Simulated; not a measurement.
How much do the gradients of K3ZnH5 depend on the method?

Cell: an entry of the Crystallography Open Database (COD) whose atoms were relaxed with PBE, the cell held.

Space group I4/mcm (No. 140); a = 7.5819, c = 11.1671 Å.

| site | Wyckoff | site symmetry | x | y | z |
| --- | --- | --- | --- | --- | --- |
| K1 | 8h | m.2m | 0.6797 | 0.1797 | 0.0000 |
| K5 | 4a | 422 | 0.0000 | 0.0000 | 0.2500 |
| Zn | 4b | -42m | 0.0000 | 0.5000 | 0.2500 |
| H9 | 4c | 4/m.. | 0.0000 | 0.0000 | 0.0000 |
| H11 | 16l | ..m | 0.1245 | 0.6245 | 0.1619 |

One atom of each set is listed; the run and its k-mesh use a cell of 18 atoms with edges of 7.74, 7.74, 7.74 Å.

First run. Method: Kohn–Sham DFT, PBE, plane waves and PAW, scalar-relativistic, 420 eV cutoff, Γ-centred 5×5×5 k-points, Fermi–Dirac smearing 0.02 eV.

```json
{"site": "K1", "V_zz (10²¹ V/m²)": "-1.28", "η": "0.30"}
{"site": "K5", "V_zz (10²¹ V/m²)": "-1.67", "η": "0.00"}
{"site": "Zn", "V_zz (10²¹ V/m²)": "-0.90", "η": "0.00"}
{"site": "H11", "V_zz (10²¹ V/m²)": "0.71", "η": "0.02"}
```

Second run. The same atoms and settings, except that the functional is r2SCAN and the cutoff is 500 eV.

Q: What does the second run give?

A: 

```json
{"site": "K1", "V_zz": "-1.35", "η": "0.34", "change of V_zz": "-0.07"}
{"site": "K5", "V_zz": "-1.78", "η": "0.00", "change of V_zz": "-0.11"}
{"site": "Zn", "V_zz": "-0.90", "η": "0.00", "change of V_zz": "0.00"}
{"site": "H11", "V_zz": "0.70", "η": "0.02", "change of V_zz": "-0.01"}
```

The largest change of V_zz is on K5, from -1.67 to -1.78. In per cent, |V_zz| changes by +6 to +7 on K, 0 on Zn, -2 on H (all sites that start above 0.5). Sites with |V_zz| of 0.02 or less aren't listed.

For the second run: With these PAW files V_zz is typically within 2 to 3 % of all-electron values, but misses above 10 % occur on Zn.

Of two timed runs behind this (inputs of 18 atoms), the shorter needed 22 s of wall time and the longer 29 s, on one thread of Intel Xeon 6975P-C (Granite Rapids). Launch command: `dft run input.yaml --threads 1 --pin off --max-ram 2560MiB --backend cpu --events-out ev --progress --plain --runs-dir out`. The hosts were shared, so the times are rough. The program was a development build.
